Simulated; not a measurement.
## Two states of ScCuO2

```xyz
8
Lattice="3.2419 0.0000 0.0000 -1.6210 2.8076 0.0000 0.0000 0.0000 11.4449" Properties=species:S:1:pos:R:3 pbc="T T T"
Cu   -0.0002    1.8718    2.8612
Cu    1.6208    0.9358    8.5837
Sc    0.0000    0.0000    0.0000
Sc    0.0000    0.0000    5.7225
O    -0.0002    1.8718    1.0282
O     1.6208    0.9358    6.7507
O    -0.0002    1.8718    4.6942
O     1.6210    0.9360   10.4167
```

The numbers come from plane-wave PAW DFT: r2SCAN, 500 eV, 8×8×2 Γ-centred k points, fermi-dirac occupations (width 0.0286 eV). Nothing was relaxed. The cell carries a charge of +2 e on a uniform background.

State A: Cu1 up, Cu2 down (collinear spin). State B: Cu1 up, Cu2 up (collinear spin).

Q: Compare the two self-consistent states.

A: State B is lower by 3.6 meV an atom at zero smearing. So small a gap isn't resolved on this mesh where a state is a metal.

```json
{"state": "A", "free energy (meV/atom)": "3.6", "largest moment in a small sphere (μB)": "0.51", "net moment (μB/cell)": "0.00", "gap on mesh (eV)": "metal", "pressure (GPa)": "n/a", "largest force (eV/Å)": "1.22"}
{"state": "B", "free energy (meV/atom)": "0.0", "largest moment in a small sphere (μB)": "0.57", "net moment (μB/cell)": "1.97", "gap on mesh (eV)": "metal", "pressure (GPa)": "n/a", "largest force (eV/Å)": "1.21"}
```

Origin: a database entry at a rescaled volume. Caveats: charged cell with a uniform background.

Time and hardware: of two timed runs behind this (inputs of 8 atoms), the shorter took 5.4 min of wall time and the longer 5.5 min, on one thread (processor not recorded). The program was a development build.
